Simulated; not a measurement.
Crystal: InP.

```
In P
1.0
     0.00000    2.93050    2.93050
     2.93050    0.00000    2.93050
     2.93050    2.93050    0.00000
In P
1 1
Direct
  0.00000 0.00000 0.00000
  0.75000 0.75000 0.75000
```

Base run:

```yaml
Program: an electronic-structure code
Functional: PBEsol
Potentials_or_basis: all-electron PAW datasets made for the crystal
Cutoff: 240 eV (chosen from the basis error)
k_mesh: 8 × 8 × 8
Occupations: fermi-dirac, width 0.05 eV
Spin: no spin polarisation
```

Its results: band gap on the k mesh 0.61 eV, direct; pressure 0.6 GPa.

After a change of settings the same cell gave: band gap on the k mesh 1.14 eV, direct; pressure 2.1 GPa. Which change was it?
A. potentials or basis from all-electron PAW datasets made for the crystal to all-electron LAPW, inner shells corrected to Dirac's equation; cutoff from 240 eV (chosen from the basis error) to 245 eV (chosen from the basis error)
B. potentials or basis from all-electron PAW datasets made for the crystal to all-electron LAPW, scalar-relativistic; cutoff from 240 eV (chosen from the basis error) to 245 eV (chosen from the basis error)
C. potentials or basis from all-electron PAW datasets made for the crystal to all-electron LAPW, non-relativistic; cutoff from 240 eV (chosen from the basis error) to 245 eV (chosen from the basis error)

C.

Caveats: spin-orbit coupling is left out, which moves the levels of the heavy elements; relativity is left out, which matters for the heavier elements (some runs).

The runs don't all hold the same shells in valence.

Run times: 5 timed runs behind this (inputs of 2 atoms) took 19 to 33 s of wall time each (median 20 s), on one thread of Arm Neoverse N1 or Arm Neoverse V1. Launch command: `dft run input.yaml --threads 1 --pin off --max-ram 3072MiB --backend cpu --events-out ev --progress --plain --runs-dir out`. The hosts were shared with other jobs. The program was a development build.
